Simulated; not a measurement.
## A series in volume scale on HgTe

Free energy against uniform scaling of the volume at fixed shape and fractions; periodic cell, basis, potentials, k mesh and filling as listed. The results are calculated, by an electronic-structure code.

The cell before it is scaled or strained (space group P3_221, No. 154):
```
HgTe
1.0
      4.6629     0.0000     0.0000
     -2.3315     4.0382     0.0000
      0.0000     0.0000    10.4080
Hg Te
3 3
Direct
  0.68832 0.68832 0.00000
  0.31168 0.00000 0.66667
  0.00000 0.31168 0.33333
  0.51372 0.51372 0.50000
  0.48628 0.00000 0.16667
  0.00000 0.48628 0.83333
```

Settings of every row: functional PBEsol; dispersion D3(BJ); potentials PAW; wave cutoff 500 eV; density cutoff 2000 eV; k mesh 6x6x2; k shift 0x0x0; occupations fixed; smearing width 0 eV; spin none.

Limits: no spin-orbit coupling, which can matter with elements this heavy; the cell comes from a prototype or a list of computed structures and needn't be the stable phase.

| row | volume scale | V (Å³/atom) | energy above lowest point (meV/atom) |
| --- | --- | --- | --- |
| 1 | 0.9 | 29.397 | 3.5 |
| 2 | 0.925 | 30.214 | 0 |
| 3 | 0.95 | 31.03 | 3.8 |
| 4 | 0.975 | 31.847 | 13.7 |
| 5 | 1 | 32.663 | 28.8 |
| 6 | 1.025 | 33.48 | 48.3 |
| 7 | 1.05 | 34.296 | 71.5 |
| 8 | 1.075 | 35.113 | 97.7 |
| 9 | 1.1 | 35.93 | ? |

Question: what energy above lowest point should row 9 give?

Worked fit of energy above lowest point. Take u = (V_r/V)^(2/3) − 1 with V_r = 32.255 Å³ an atom, which is twice the finite (Eulerian) strain; such expansions in the strain, on which the Birch-Murnaghan equation of state is built, carry the rest volume and the bulk modulus. The shown rows have u = 0.06381, 0.04454, 0.02615, 0.00852, -0.00834, -0.02454, -0.04008, -0.05503. Least squares give energy above lowest point = 20.67 − 897.7 × u + 9464 × u² + 6079 × u³ meV/atom; a parabola predicts inner rows, each left out in turn, worse (root mean square 0.31 against 0.031 meV/atom). All shown rows lie on it to the printed digit. Its lowest point lies at u = 0.0454, or V = 30.18 Å³ an atom, and the curvature there gives the bulk modulus at fixed shape and fractions, B = (4/9)(1 + u)² E″(u)/V = 53.1 GPa. Letting shape and atoms relax would as a rule lower it, by much in layered, chain or molecular crystals. The withheld row has u = -0.06941, so the fit gives 20.67 − 897.7 × (-0.06941) + 9464 × (-0.06941)² + 6079 × (-0.06941)³ = 126.5 meV/atom.

The calculation gave 126.5 meV/atom. The fit meets it to the printed digit. This row lies beyond the range of the fit.

Timing: 9 timed runs behind this (inputs of 6 atoms) took 7.7 to 9.7 s of wall time each (median 8.5 s), on one thread of Intel Xeon at 2.3 GHz. The hosts were shared with other jobs. The program was a development build.
